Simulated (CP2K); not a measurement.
A run of CP2K 2026.2 is set up as follows.

bao2_bands.inp

```
&GLOBAL
  PROJECT bao2_bands
  RUN_TYPE ENERGY
  PRINT_LEVEL LOW
&END GLOBAL
&FORCE_EVAL
  METHOD QS
  &DFT
    BASIS_SET_FILE_NAME BASIS_MOLOPT_UZH
    POTENTIAL_FILE_NAME POTENTIAL_UZH
    &MGRID
      CUTOFF 850
      REL_CUTOFF 60
      NGRIDS 4
    &END MGRID
    &QS
      METHOD GPW
      EPS_DEFAULT 1.0E-9
    &END QS
    &KPOINTS
      SCHEME MONKHORST-PACK 8 8 7
      GAMMA_CENTERED T
      SYMMETRY T
      SYMMETRY_BACKEND SPGLIB
    &END KPOINTS
    &SCF
      SCF_GUESS ATOMIC
      EPS_SCF 1.0E-6
      MAX_SCF 100
      ADDED_MOS 12
      CHOLESKY OFF
      EPS_EIGVAL 1.0E-7
      &DIAGONALIZATION ON
        ALGORITHM STANDARD
      &END DIAGONALIZATION
      &MIXING ON
        METHOD BROYDEN_MIXING
        ALPHA 0.4
        BETA 1.5
        NBUFFER 8
      &END MIXING
      &SMEAR ON
        METHOD FERMI_DIRAC
        ELECTRONIC_TEMPERATURE 580.23
      &END SMEAR
    &END SCF
    &XC
      &XC_FUNCTIONAL
        &MGGA_X_TB09
        &END MGGA_X_TB09
        &LDA_C_PW
        &END LDA_C_PW
      &END XC_FUNCTIONAL
    &END XC
    &PRINT
      &KPOINTS ON
      &END KPOINTS
      &MULLIKEN ON
      &END MULLIKEN
      &MO ON
        ENERGIES T
        OCCUPATION_NUMBERS T
        &EACH
          QS_SCF 0
        &END EACH
        ADD_LAST NUMERIC
      &END MO
      &BAND_STRUCTURE
        FILE_NAME bands.bs
        ADDED_MOS 4
        &KPOINT_SET
          UNITS B_VECTOR
          NPOINTS 10
          SPECIAL_POINT GAMMA 0.00000000 0.00000000 0.00000000
          SPECIAL_POINT X 0.30984389 0.30984389 0.00000000
          SPECIAL_POINT S 0.00000000 0.50000000 0.00000000
          SPECIAL_POINT R 0.00000000 0.50000000 0.50000000
          SPECIAL_POINT A 0.30984389 0.30984389 0.50000000
          SPECIAL_POINT Z 0.00000000 0.00000000 0.50000000
          SPECIAL_POINT GAMMA 0.00000000 0.00000000 0.00000000
          SPECIAL_POINT Y -0.50000000 0.50000000 0.00000000
          SPECIAL_POINT X1 -0.30984389 0.69015611 0.00000000
          SPECIAL_POINT A1 -0.30984389 0.69015611 0.50000000
          SPECIAL_POINT T -0.50000000 0.50000000 0.50000000
          SPECIAL_POINT Y -0.50000000 0.50000000 0.00000000
        &END KPOINT_SET
        &KPOINT_SET
          UNITS B_VECTOR
          NPOINTS 10
          SPECIAL_POINT Z 0.00000000 0.00000000 0.50000000
          SPECIAL_POINT T -0.50000000 0.50000000 0.50000000
        &END KPOINT_SET
      &END BAND_STRUCTURE
    &END PRINT
  &END DFT
  &SUBSYS
    &CELL
      A 4.4090810823 0.0000000000 0.0000000000
      B -2.7059228867 3.4810885253 0.0000000000
      C 0.0000000000 0.0000000000 3.6637400000
      PERIODIC XYZ
    &END CELL
    &COORD
      Ba  0.0000000000 0.0000000000 0.0000000000
      O   1.5356653844 1.4058480442 1.8318700000
      O   0.1674928112 2.0752404811 1.8318700000
    &END COORD
    &KIND Ba
      BASIS_SET TZVP-MOLOPT-PBE-GTH-q10
      POTENTIAL GTH-PBE-q10
    &END KIND
    &KIND O
      BASIS_SET TZVP-MOLOPT-PBE-GTH-q6
      POTENTIAL GTH-PBE-q6
    &END KIND
    &PRINT
      &ATOMIC_COORDINATES ON
      &END ATOMIC_COORDINATES
      &CELL ON
      &END CELL
    &END PRINT
  &END SUBSYS
  &PRINT
    &FORCES ON
    &END FORCES
  &END PRINT
&END FORCE_EVAL
```

Potentials or basis: POTENTIAL_UZH Ba GTH-PBE-q10, O GTH-PBE-q6; TZVP-MOLOPT-PBE-GTH basis.

Run with:

```console
$ OMP_NUM_THREADS=1 cp2k.psmp -i bao2_bands.inp -o bao2_bands.out
```

**Question.** Predict the Mulliken charges.

**Answer.** Ba +1.56; O -0.78 e.

**Question.** What does it give for the band gap along the path?

**Answer.** 2.86 eV, indirect (least direct gap 2.99 eV).

**Question.** Estimate the band gap on the k mesh.

**Answer.** 2.87 eV, indirect (least direct gap 2.99 eV).

Levels at the corners of the path, in eV from the valence-band top:
```csv
point,band 8,band 9,band 10,band 11,band 12,band 13,band 14,band 15
Γ,-3.22,-3.01,-0.88,-0.14,2.86,4.45,6.13,6.16
X,-4.07,-3.93,-0.32,-0.21,4.39,5.22,5.82,6.14
S,-4.36,-4.21,-0.20,-0.20,3.45,5.45,6.19,7.46
R,-2.84,-2.80,-1.34,-1.03,5.37,5.72,6.80,7.14
A,-3.03,-3.02,-1.16,-1.02,4.83,6.67,7.16,7.33
Z,-4.58,-4.30,-0.55,-0.32,3.96,5.05,6.25,6.79
Γ,-3.22,-3.01,-0.88,-0.14,2.86,4.45,6.13,6.16
Y,-3.24,-3.17,-0.60,-0.20,3.03,4.07,5.66,7.82
X1,-4.07,-3.93,-0.32,-0.21,4.39,5.22,5.82,6.14
A1,-3.03,-3.02,-1.16,-1.02,4.83,6.67,7.16,7.33
T,-4.45,-3.89,-0.49,0.00,3.43,6.52,6.56,7.95
Y,-3.24,-3.17,-0.60,-0.20,3.03,4.07,5.66,7.82
Z,-4.58,-4.30,-0.55,-0.32,3.96,5.05,6.25,6.79
T,-4.45,-3.89,-0.49,0.00,3.43,6.52,6.56,7.95
```

Caveat: this is a model potential without an energy functional, so only levels have meaning; spin-orbit coupling is left out, which moves the levels of the heavy elements; the basis of atomic orbitals isn't converged, which shifts pressures, moduli and gaps.

Cost: the TB-mBJ band structure behind this (3 atoms in its input) took 4.2 min on one thread of Arm Neoverse V2. The host was shared, so the time is rough.
